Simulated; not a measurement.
The system is ZrSiS.

```xyz
6
Lattice="3.5440 0.0000 0.0000 0.0000 3.5440 0.0000 0.0000 0.0000 8.0550" Properties=species:S:1:pos:R:3 pbc="T T T"
Zr    1.7720    0.0000    5.8600
Zr    0.0000    1.7720    2.1950
S     1.7720    0.0000    3.0448
S     0.0000    1.7720    5.0102
Si    1.7720    1.7720    0.0000
Si    0.0000    0.0000    0.0000
```

* Program: an electronic-structure code
* Task: single point
* Functional: PBE
* Potentials or basis: built-in PAW
* Cutoff: 420 eV (not typed: the program's choice for these potentials)
* k mesh: 8 × 8 × 4
* Occupations: fermi-dirac, width 0.05 eV
* Spin: no spin polarisation

On this cell: pressure 1.9 GPa; largest force 0.323 eV/Å; band gap on the k mesh none (metal or under the smearing width).

The same run follows on a disturbed copy (atoms moved at random, drawn with an rms of 0.05 Å):

```
CELL_PARAMETERS angstrom
3.54400 0.00000 0.00000
0.00000 3.54400 0.00000
0.00000 0.00000 8.05500
ATOMIC_POSITIONS crystal
Zr 0.50255 0.01615 0.72815
Zr 0.00289 0.49770 0.26953
S 0.48041 0.00946 0.37441
S 0.00546 0.50362 0.62689
Si 0.49579 0.50566 0.99388
Si 0.00983 0.00934 0.99880
```

Task: What does the disturbed cell give?

Result: The energy (extrapolated to zero smearing) moves by +12.4 meV/atom; pressure 2.6 GPa; largest force 0.821 eV/Å; band gap on the k mesh none (metal or under the smearing width).

Forces in eV/Å, atoms in the order of the input:
```
Zr   0.114 -0.452  0.105
Zr  -0.561  0.431 -0.313
S    0.707 -0.313  0.277
S   -0.235  0.337 -0.492
Si   0.301  0.154  0.413
Si  -0.325 -0.157  0.010
```

Stress tensor (GPa, compression positive):
```
 2.23 -0.15  0.27
-0.15  2.63  0.32
 0.27  0.32  2.81
```

Timing: of two timed runs behind this (PBE single point; inputs of 6 atoms), the shorter needed 2.9 s of wall time and the longer 14 s, on 2 threads of Arm Neoverse V2. Launch command: `dft run input.yaml --threads 2 --pin off --max-ram 5120MiB --backend cpu --events-out ev --progress --plain --runs-dir out`. The hosts were shared with other jobs. The program was a development build.
